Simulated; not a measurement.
# CsI (Fm-3m): settings compared, part 2 of 2

Earlier steps stand in the parts before.

### Step 4. Density of states, exchange-only PBE, spin-orbit coupling, no magnetisation (volume scaled by 0.92)

Contents of input.yaml:

```yaml
crystal:
  lattice: { a: 7.59607678, b: 7.59607678, c: 7.59607678, alpha: 90.0, beta: 90.0, gamma: 90.0 }
  space_group: 225
  reduce_to_primitive: true
  atoms:
    - { symbol: Cs, wyckoff: "4a", position: [0.0, 0.0, 0.0] }
    - { symbol: I, wyckoff: "4b", position: [0.5, 0.0, 0.0] }
hamiltonian:
  xc: { exchange: pbe, correlation: none }
  pseudopotentials: { kind: nc_fr, accuracy: standard }
magnetization:
  noncollinear: true
  spin_orbit: true
kpoints:
  mp_grid: { grid: [6, 6, 6] }
scf:
  occupations: { method: cold, width: 0.05 }
  n_extra_bands: 6
output:
  forces: true
  stress: true
  eigenvalues: true
  dos: { projected: false, de: 0.05, nscf_kmesh: { grid: [9, 9, 9] } }
```

Potentials or basis: PseudoDojo standard (PBE files).

Command:

```
$ dft run input.yaml --threads 1 --pin off --max-ram 2560MiB --backend cpu --events-out ev --progress --plain --runs-dir out
```

The log of the run:

```text
Warning: RAYON_NUM_THREADS=1 ignored (pool sized by the plan → 1); use --threads N
crystal.space_group: 225 is read as Fm-3m: the typed cell holds Cs4I4 (Cs 4a, I 4b). Least distances (Å): Cs–Cs 5.371, Cs–I 3.798, I–I 5.371
crystal.space_group generates its sites in this order, which a site index counts, at these fractional coordinates of the primitive cell where crystal.reduce_to_primitive is true, and else of the cell that is read (crystal.supercell repeats the list replica by replica, and crystal.defects acts on that): 0: Cs [0.000000, 0.000000, 0.000000]; 1: I [0.500000, 0.500000, 0.500000];
scf.n_extra_bands = 6 over 16 filled bands (N_el = 16.0): the run solves 22 bands
Engine: dft, aarch64-unknown-linux-gnu
Pseudopotentials: kind: nc_fr
Pseudopotential: Cs, nc_fr, valence charge 9, recommended cutoff 680.284656 eV (normal), Cs.nc_fr.paw (PseudoDojo's, or run here from an input of PseudoDojo's; its table is named by hamiltonian.pseudopotentials.accuracy)
Pseudopotential: I, nc_fr, valence charge 7, recommended cutoff 952.398519 eV (normal), I.nc_fr.paw (PseudoDojo's, or run here from an input of PseudoDojo's; its table is named by hamiltonian.pseudopotentials.accuracy)
Functional definition: unnamed
  exchange = pbe_x
  correlation = 0
non-collinear run that drives no moment, with spin-orbit: no starting moment large enough to seed its density (crystal.atoms[].spin), no starting occupations that ask for one, no magnetisation constraint and no magnetic field, so the semilocal B_xc is pinned to zero
Crystal: 2 atoms, lattice volume = 109.574 Å³
Basis set: ecut = 952.398519 eV, 7391 PW (Γ), exchange–correlation on 120×120×120 points (8 copies of the dense FFT grid, shifted against one another)
Bands: 22, of which v1, the nominal top of the filled ones, is band 16 counted from 1 (15 counted from 0)
Symmetry: 48 space group operations + 48 with time reversal
Magnetic group: BNS 225.117 (UNI 1619), of the structure as read, at distance tolerance 4.8e-5 Å
k-points: 16 of 216
Projection manifold: j_resolved (fully-relativistic pseudo-atomic orbitals)
Non-local potential: Cs, projectors of the file, l = 0: 2, l = 1: 4, l = 2: 4, l = 3: 4
Non-local potential: I, projectors of the file, l = 0: 2, l = 1: 4, l = 2: 4, l = 3: 4
Initial density: superposition of atomic densities (chi_scale 0.1, normalization cell, long waves kept (reshape's long-wave potential 0.00 eV rms))
Initial wavefunctions: pseudopotential atomic-orbital guess
Functional: x = pbe(κ = 0.804, μ = 0.2195149727645171), c = none
SCF iter   1: F=—  HF=-965.624398 eV  |F-HF|=—  |Δ(HF+E_count)|=         —  Δρ=1.58e-2  dr2=7.03e-1  dr2_m=0.00e0 (ungated)  ethr=3.10e-3  |M|=0.00e0 ∫|m|=0.00e0 μB  |m|>n=0.0e0 m-floor=0.0e0 τ_xc=0.0e0  β_m=0.30  ⟨swp⟩=12.2  Hψ=1399  notcnv=0
preconditioner: auto → none  [insulator: Δε(μ)=3.108 eV  Ē_g=10.478 eV  σ=0.050 eV  W_gap=1.00  n_scr=14 (ndim 8)  ℏωp=13.3 eV  f_vac=0.000  D(μ)=0.00/eV (n_scr^D=0)  ε∞_Penn≈2.6]
SCF iter   2: F=—  HF=-965.382962 eV  |F-HF|=—  |Δ(HF+E_count)|=   2.41e-1  S|Δr|=    0.00e0  Δρ=7.16e-3  dr2=1.43e-1  dr2_m=0.00e0 (ungated)  ethr=3.10e-3  |M|=0.00e0 ∫|m|=0.00e0 μB  |m|>n=0.0e0 m-floor=0.0e0 τ_xc=0.0e0  β_m=0.41  ⟨swp⟩=4.0  Hψ=395  notcnv=0  defer=32
SCF iter   3: F=—  HF=-965.333491 eV  |F-HF|=—  |Δ(HF+E_count)|=   4.95e-2  S|Δr|=    0.00e0  Δρ=1.96e-3  dr2=7.29e-3  dr2_m=0.00e0 (ungated)  ethr=8.92e-4  |M|=0.00e0 ∫|m|=0.00e0 μB  |m|>n=0.0e0 m-floor=0.0e0 τ_xc=0.0e0  β_m=0.57  ⟨swp⟩=3.1  Hψ=369  notcnv=0  defer=32
SCF iter   4: F=—  HF=-965.332914 eV  |F-HF|=—  |Δ(HF+E_count)|=   5.77e-4  S|Δr|=    0.00e0  Δρ=3.89e-4  dr2=1.74e-4  dr2_m=0.00e0 (ungated)  ethr=4.56e-5  |M|=0.00e0 ∫|m|=0.00e0 μB  |m|>n=0.0e0 m-floor=0.0e0 τ_xc=0.0e0  β_m=0.66  ⟨swp⟩=2.9  Hψ=348  notcnv=0  defer=32
SCF iter   5: F=—  HF=-965.332886 eV  |F-HF|=—  |Δ(HF+E_count)|=   2.72e-5  S|Δr|=    0.00e0  Δρ=2.68e-5  dr2=5.50e-7  dr2_m=0.00e0 (ungated)  ethr=1.08e-6  |M|=0.00e0 ∫|m|=0.00e0 μB  |m|>n=0.0e0 m-floor=0.0e0 τ_xc=0.0e0  β_m=0.74  ⟨swp⟩=2.7  Hψ=295  notcnv=0  defer=32
SCF iter   6: F=—  HF=-965.332871 eV  |F-HF|=—  |Δ(HF+E_count)|=   1.51e-5  S|Δr|=    0.00e0  Δρ=8.32e-6  dr2=5.14e-8  dr2_m=0.00e0 (ungated)  ethr=6.25e-10  |M|=0.00e0 ∫|m|=0.00e0 μB  |m|>n=0.0e0 m-floor=0.0e0 τ_xc=0.0e0  β_m=0.87  ⟨swp⟩=16.1  Hψ=1343  notcnv=0
SCF iter   7: F=-965.332872 eV  HF=-965.332872 eV  |F-HF|=1.11e-9  |Δ(HF+E_count)|=   1.41e-7  S|Δr|=    0.00e0  Δρ=1.16e-6  dr2=1.76e-9  dr2_m=0.00e0 (ungated)  ethr=3.21e-10  |M|=0.00e0 ∫|m|=0.00e0 μB  |m|>n=0.0e0 m-floor=0.0e0 τ_xc=0.0e0  ⟨swp⟩=3.9  Hψ=803  notcnv=0
SCF 1 converged in 7 iterations: F = -965.332872 eV  dr2 = 1.76e-9
NSCF: frozen V_eff on 35 k-points
SCF converged after 7 iterations
Stability not checked: this state was not tested for a lower state beside it, because cold or Methfessel-Paxton smearing, or corrected tetrahedra, fill the levels in a way that the test cannot read (fill_not_monotonic; see scf.lower_state_search)
Magnetization: |M| = 0.0000 μB,  M = (+0.0000, +0.0000, +0.0000) μB
Absolute magnetization: 0.0000 μB (∫|m|)
  site 0: m = (+0.0000, +0.0000, +0.0000) μB, |m| = 0.0000 μB  (R = 1.57 Å)
  site 1: m = (+0.0000, +0.0000, +0.0000) μB, |m| = 0.0000 μB  (R = 1.57 Å)
Free energy (F): -965.332872 eV
Harris-Foulkes:  -965.332872 eV  (|F-HF|=1.11e-9)
Internal energy: -965.332872 eV  (E = F + TS)
E sigma→0 (E₀):  -965.332872 eV
Fermi energy:    5.120871 eV
Step filling:    the computed levels leave a gap of 3.6904 eV = 73.8 smearing widths at the electron count; against every level under it full and every level over it empty, smearing changes F+E_penalty+E_count by +0.00e0 meV and its σ→0 estimate by +0.00e0 meV
--- Per-component energies (eV) ---
  E_band       = -55.158421
  E_kinetic    = 226.731189
  E_local      = -505.804303  (includes V_loc(G=0)·N_el)
  E_nonlocal   = 141.262815
  E_hartree    = 137.776415
  E_xc         = -270.215626
  E_vxc        = -192.900476  (∫ρ·V_xc dr)
  E_ewald      = -695.083361
  E_smearing   = -0.000000  (= −TS)
  E_closure    = 0.000000  (closes the sum)
  Σ components = -965.332872   (vs F -965.332872, Δ=0.00e0)
--- Forces (eV/Å), atoms counted from 1 ---
  atom   1  Cs    -0.00000000    -0.00000000     0.00000000
  atom   2  I      0.00000000     0.00000000    -0.00000000
  max |Σ_I F_I| component: 5.12e-30 eV/Å
--- Stress (GPa, compression-positive) ---
        3.604566      -0.000000       0.000000
       -0.000000       3.604566      -0.000000
        0.000000      -0.000000       3.604566
  P = ⅓ Tr σ = 3.6046 GPa (36.046 kbar)
--- Band table (eV; the first three rows and the last of 16) ---
  k-point 0: bands = ["-16.7615", "-16.7615", "-7.3118", "-7.3118", "-4.7436", "-4.7436", "-3.1359", "-3.1359", "-3.1359", "-3.1359", "2.2279", "2.2279", "3.2403", "3.2403", "3.2403", "3.2403", "6.9307", "6.9307", "8.4793", "8.4793", "8.4793", "8.4793"]
  k-point 1: bands = ["-16.7584", "-16.7584", "-7.3287", "-7.3287", "-4.7349", "-4.7349", "-3.1366", "-3.1366", "-3.1275", "-3.1275", "2.0941", "2.0941", "2.9939", "2.9939", "3.1161", "3.1161", "7.5115", "7.5115", "8.4714", "8.4714", "8.7590", "8.7590"]
  k-point 2: bands = ["-16.7522", "-16.7522", "-7.3620", "-7.3620", "-4.7180", "-4.7180", "-3.1380", "-3.1380", "-3.1105", "-3.1105", "1.8316", "1.8316", "2.6322", "2.6322", "2.8926", "2.8926", "8.4387", "8.4387", "8.9627", "8.9627", "9.5403", "9.5403"]
  k-point 15: bands = ["-16.7456", "-16.7456", "-7.2999", "-7.2999", "-4.8156", "-4.8156", "-3.3389", "-3.3389", "-3.1972", "-3.1972", "2.0684", "2.0684", "2.8500", "2.8500", "2.9719", "2.9719", "7.8491", "7.8491", "9.4417", "9.4417", "9.5687", "9.5687"]
```

Run time: 76 s. Hardware: 1 thread of Arm Neoverse V2, shared host; peak memory 0.82 GiB.

What came out:

```yaml
Free_energy: -965.3329 eV
Pressure: 3.6 GPa
Band_gap_on_the_k_mesh: 3.69 eV, direct
```

States per cell in windows of 0.5 eV (zero at the valence-band top; states under -8 eV left out):
```csv
from (eV),total
-8.0,0.41
-7.5,0.00
-7.0,0.85
-6.5,3.15
-6.0,0.00
-5.5,0.00
-5.0,0.00
-4.5,0.00
-4.0,0.00
-3.5,0.00
-3.0,0.00
-2.5,0.00
-2.0,0.04
-1.5,1.96
-1.0,1.29
-0.5,2.71
0.0,0.00
0.5,0.00
1.0,0.00
1.5,0.00
2.0,0.00
2.5,0.00
3.0,0.00
3.5,0.02
4.0,0.37
4.5,0.87
5.0,1.34
5.5,1.44
6.0,0.57
6.5,1.38
7.0,0.01
7.5,0.00
```

Caveat: the potentials were made for another functional, which shifts forces and pressure.

### Step 5. Optical spectrum, PBE+D4

Contents of input.yaml:

```yaml
crystal:
  lattice:
    - [0.0, 3.905081252, 3.905081252]
    - [3.905081252, 0.0, 3.905081252]
    - [3.905081252, 3.905081252, 0.0]
  atoms:
    - { symbol: Cs, position: [0.0, 0.0, 0.0] }
    - { symbol: I, position: [0.5, 0.5, 0.5] }
hamiltonian:
  xc: pbe
  pseudopotentials: { kind: paw }
  dispersion: d4
kpoints:
  mp_grid: { grid: [6, 6, 6], shift: [0.5, 0.5, 0.5] }
scf:
  occupations: { method: fermi_dirac, width: 0.15 }
  n_extra_bands: 12
output:
  eigenvalues: true
  optics: { e_range: [0, 14], sigma: 0.2, nscf_kmesh: { grid: [8, 8, 8] } }
basis:
  ecutrho_ratio: 6
```

Potentials or basis: built-in PAW.

Command:

```
$ dft run input.yaml --threads 1 --pin off --max-ram 2560MiB --backend cpu --events-out ev --progress --plain --runs-dir out
```

The log of the run:

```text
Warning: crystal.symmetry: narrowed to the stabiliser of the k-point mesh — unitary ops 48 → 12; excluded 36 operations that carry a point of the 6×6×6 mesh (shift [0.5, 0.5, 0.5]) off the mesh (the run samples exactly the mesh kpoints.mp_grid names, as under crystal.symmetry.detect: false, and its converged state has the mesh's symmetry, not the crystal's; ε∞, the Born charges and the force constants of a linear response (`dielectric:` by the response, `phonons.method: dfpt`) are averaged over those of the crystal's operations that the state keeps within a tolerance, where `mesh_tensors`, `unaveraged_element` or `gamma_mean_max_change_ev_ang2` stands beside them; a row that `dielectric.field_direction` solves alone is averaged likewise, with nothing beside; a Γ-centred mesh of equal divisions is mapped onto itself by every operation and keeps the whole group, as does a half-shifted one under kpoints.further_shifts: images)
Warning: RAYON_NUM_THREADS=1 ignored (pool sized by the plan → 1); use --threads N
scf.n_extra_bands = 12 over 13 filled bands (N_el = 26.0): the run solves 25 bands
Engine: dft, aarch64-unknown-linux-gnu
Pseudopotentials: kind: paw
Pseudopotential: Cs, paw, valence charge 9, recommended cutoff 420 eV (normal), Cs.paw
Pseudopotential: I, paw, valence charge 17, recommended cutoff 420 eV (normal), I.paw
Functional definition: PBE
  parameter kappa = 0.804
  parameter beta = 0.06672455060314922
  exchange = pbe_x(kappa = kappa, mu = beta*pi^2/3)
  correlation = pbe_c(beta = beta)
Crystal: 2 atoms, lattice volume = 119.102 Å³
Basis set: ecut = 420 eV, 2277 PW (Γ)
Bands: 25, of which v1, the nominal top of the filled ones, is band 13 counted from 1 (12 counted from 0)
Symmetry: 12 space group operations
k-points: 28 of 216
Non-local potential: Cs, projectors of the file, l = 0: 3, l = 1: 2, l = 2: 2, l = 3: 2
Non-local potential: I, projectors of the file, l = 0: 2, l = 1: 2, l = 2: 2, l = 3: 2
PAW form: soft (Blöchl's): semilocal exchange-correlation on the pseudo side does not see the compensation charge
PAW one-centre angular grid: Cs, 194 points (default); XC on 64 Gauss nodes
PAW one-centre angular grid: I, 590 points (default); XC on 64 Gauss nodes
Initial density: superposition of atomic densities (neutral atoms: chi_scale 0, normalization atom), corrected by the library's trained network
Initial wavefunctions: pseudopotential atomic-orbital guess
Functional: x = pbe(κ = 0.804, μ = 0.2195149727645171), c = pbe(β = 0.06672455060314922)
SCF iter   1: F=—  HF=-13187.110970 eV  |F-HF|=—  |Δ(HF+E_count)|=         —  Δρ=2.95e-4  dr2=1.48e-4  ethr=1.77e-3  ⟨swp⟩=9.8  Hψ=4266  notcnv=0  defer=14
preconditioner: auto → none  [insulator: Δε(μ)=4.076 eV  Ē_g=13.086 eV  σ=0.150 eV  W_gap=1.00  n_scr=14 (ndim 8)  ℏωp=12.7 eV  f_vac=0.191  D(μ)=0.00/eV (n_scr^D=0)  ε∞_Penn≈1.9]
SCF iter   2: F=—  HF=-13187.111382 eV  |F-HF|=—  |Δ(HF+E_count)|=   4.12e-4  Δρ=1.52e-4  dr2=3.19e-5  ethr=5.71e-7  ⟨swp⟩=2.5  Hψ=1323  notcnv=0  defer=13
SCF iter   3: F=—  HF=-13187.111484 eV  |F-HF|=—  |Δ(HF+E_count)|=   1.03e-4  Δρ=3.08e-5  dr2=7.32e-7  ethr=1.23e-7  ⟨swp⟩=2.0  Hψ=810  notcnv=0  defer=13
SCF iter   4: F=—  HF=-13187.111487 eV  |F-HF|=—  |Δ(HF+E_count)|=   3.05e-6  Δρ=5.71e-6  dr2=5.42e-8  ethr=2.82e-9  ⟨swp⟩=2.0  Hψ=981  notcnv=0  defer=13
SCF iter   5: F=—  HF=-13187.111487 eV  |F-HF|=—  |Δ(HF+E_count)|=   1.42e-7  Δρ=1.92e-6  dr2=1.18e-8  ethr=2.09e-10  ⟨swp⟩=2.9  Hψ=964  notcnv=0  defer=13
SCF iter   6: F=—  HF=-13187.111487 eV  |F-HF|=—  |Δ(HF+E_count)|=   3.45e-9  Δρ=4.64e-7  dr2=2.97e-10  ethr=4.54e-11  ⟨swp⟩=2.0  Hψ=813  notcnv=0  defer=13
SCF iter   7: F=-13187.111487 eV  HF=-13187.111487 eV  |F-HF|=2.91e-11  |Δ(HF+E_count)|=   2.28e-9  Δρ=6.28e-8  dr2=3.71e-12  ethr=1.00e-12  ⟨swp⟩=8.3  Hψ=3754  notcnv=0
SCF 1 converged in 7 iterations: F = -13187.111487 eV  dr2 = 3.71e-12
NSCF: frozen V_eff on 65 k-points
Optics k sum: 0 of 65 k-points
Optics k sum: 4 of 65 k-points
Optics k sum: 7 of 65 k-points
Optics k sum: 10 of 65 k-points
Optics k sum: 13 of 65 k-points
Optics k sum: 17 of 65 k-points
Optics k sum: 20 of 65 k-points
Optics k sum: 23 of 65 k-points
Optics k sum: 26 of 65 k-points
Optics k sum: 30 of 65 k-points
Optics k sum: 33 of 65 k-points
Optics k sum: 36 of 65 k-points
Optics k sum: 39 of 65 k-points
Optics k sum: 43 of 65 k-points
Optics k sum: 46 of 65 k-points
Optics k sum: 49 of 65 k-points
Optics k sum: 52 of 65 k-points
Optics k sum: 56 of 65 k-points
Optics k sum: 59 of 65 k-points
Optics k sum: 62 of 65 k-points
Optics k sum: 65 of 65 k-points
Optics k sum: 0 of 65 k-points
Optics k sum: 4 of 65 k-points
Optics k sum: 7 of 65 k-points
Optics k sum: 10 of 65 k-points
Optics k sum: 13 of 65 k-points
Optics k sum: 17 of 65 k-points
Optics k sum: 20 of 65 k-points
Optics k sum: 23 of 65 k-points
Optics k sum: 26 of 65 k-points
Optics k sum: 30 of 65 k-points
Optics k sum: 33 of 65 k-points
Optics k sum: 36 of 65 k-points
Optics k sum: 39 of 65 k-points
Optics k sum: 43 of 65 k-points
Optics k sum: 46 of 65 k-points
Optics k sum: 49 of 65 k-points
Optics k sum: 52 of 65 k-points
Optics k sum: 56 of 65 k-points
Optics k sum: 59 of 65 k-points
Optics k sum: 62 of 65 k-points
Optics k sum: 65 of 65 k-points
SCF converged after 7 iterations
Free energy (F): -13187.111487 eV
Harris-Foulkes:  -13187.111487 eV  (|F-HF|=2.91e-11)
Internal energy: -13187.111486 eV  (E = F + TS)
E sigma→0 (E₀):  -13187.111487 eV
Entropy (-TS):   -0.000001 eV (-0.001 meV/atom)
Fermi energy:    4.083848 eV
--- Per-component energies (eV) ---
  E_band       = -481.812199
  E_kinetic    = 331.210824
  E_local      = -2741.753112  (includes V_loc(G=0)·N_el)
  E_nonlocal   = -60.023192
  E_hartree    = 1341.477240
  E_xc         = -302.678883
  E_vxc        = -255.393240  (∫ρ·V_xc dr)
  E_paw        = -9883.818665  (= ΣΔE_a)
  E_vpaw       = -438.807988  (= ΣTr[D̂ρ^β])
  E_aug_tail   = -0.000023  (compensation charges beyond the density's cutoff)
  E_ewald      = -1871.230238
  E_disp       = -0.295435  (pairwise vdW)
  E_smearing   = -0.000001  (= −TS)
  E_closure    = -0.000000  (closes the sum)
  Σ components = -13187.111487   (vs F -13187.111487, Δ=0.00e0)
--- Band table (eV; the first three rows and the last of 28) ---
  k-point 0: bands = ["-40.7611", "-40.7611", "-40.7593", "-40.7593", "-40.7593", "-18.1614", "-8.4056", "-4.9625", "-4.9625", "-4.9595", "1.7152", "1.7575", "1.7575", "5.8282", "7.4412", "7.5233", "7.5233", "8.1037", "8.1037", "10.6641", "13.6099", "13.9477", "13.9477", "14.9072", "14.9072"]
  k-point 1: bands = ["-40.7611", "-40.7611", "-40.7593", "-40.7593", "-40.7593", "-18.1591", "-8.4163", "-4.9781", "-4.9583", "-4.9428", "1.4382", "1.6269", "1.7124", "6.4407", "7.3588", "7.7515", "8.0458", "8.4327", "8.7249", "11.5045", "12.0146", "12.8540", "13.2250", "13.8531", "14.3114"]
  k-point 2: bands = ["-40.7611", "-40.7611", "-40.7593", "-40.7593", "-40.7593", "-18.1556", "-8.4321", "-4.9824", "-4.9619", "-4.9297", "1.1375", "1.4897", "1.5515", "7.3362", "7.7603", "8.4392", "8.8499", "9.1913", "9.7807", "10.6628", "11.3197", "11.4577", "12.5944", "12.6402", "13.4507"]
  k-point 27: bands = ["-40.7611", "-40.7611", "-40.7593", "-40.7593", "-40.7593", "-18.1539", "-8.4266", "-5.0107", "-4.9737", "-4.9429", "1.1291", "1.4763", "1.5066", "7.5981", "7.9588", "8.8865", "8.9987", "9.4921", "10.3541", "10.4310", "10.6031", "11.1399", "12.3515", "12.3785", "13.3321"]
```

Run time: 48 s. Hardware: 1 thread of Arm Neoverse V2, shared host; peak memory 0.74 GiB.

What came out:

```
Free energy            : -13187.1115 eV
Band gap on the k mesh : 4.07 eV, direct
```

Dielectric function (mean over the directions given):
```
energy (eV)  real part  imaginary part
       0.30       2.96            0.00
       1.00       3.00            0.00
       1.70       3.09            0.00
       2.40       3.24            0.00
       3.10       3.51            0.00
       3.90       4.28            0.13
       4.60       5.17            1.09
       5.30       4.85            2.88
       6.00       3.21            4.58
       6.70       2.85            3.18
       7.50      -0.25            4.07
       8.20      -0.77            1.95
       8.90       0.66            0.87
       9.60       0.97            1.18
      10.30       0.82            0.91
      11.10       2.05            1.86
      11.80       0.97            1.88
      12.50       0.49            1.87
      13.20       0.87            1.24
      14.00      -0.08            2.76
```

Caveat: spectra need much finer meshes, so this one isn't converged; independent-particle spectra lack excitons; spin-orbit coupling is left out, which moves the levels of the heavy elements.

### Step 6. Overview

```tsv
task	level	potentials or basis	spin	cell	cutoff (eV)	smearing	points for each segment of the path	broadening	other keys	gap on the mesh (eV)	pressure (GPa)
band structure	BLYP	PseudoDojo stringent (PBEsol files)	SOC, no magnetisation	as given	700	gaussian 0.01 eV	14	-	basis.ecutwfc = 700 eV; kpoints.mp_grid.shift = [0.5, 0.5, 0.5]	3.76	0.8
density of states	exchange-only PBE	PseudoDojo standard (PBE files)	SOC, no magnetisation	volume scaled by 0.92	952	cold 0.05 eV	-	-	-	3.69	3.6
optical spectrum	PBE+D4	built-in PAW	off	as given	420	fermi-dirac 0.15 eV	-	0.2 eV	basis.ecutrho_ratio = 6; hamiltonian.dispersion = d4; …	4.07	-
```

Alike in all rows: k mesh 6 × 6 × 6.

Caveats: the potentials were made for another functional, which shifts forces and pressure (some runs); the k mesh misses the band edges, so the gap on the mesh is wider than the one along the path (some runs); the pressure holds a Pulay correction of +20.8 GPa for the finite cutoff (some runs); the cutoff lies under the one recommended for these potentials (some runs); spectra need much finer meshes, so this one isn't converged (some runs); independent-particle spectra lack excitons (some runs); spin-orbit coupling is left out, which moves the levels of the heavy elements (some runs).

Absolute energies hang on the potentials; compare differences alone.
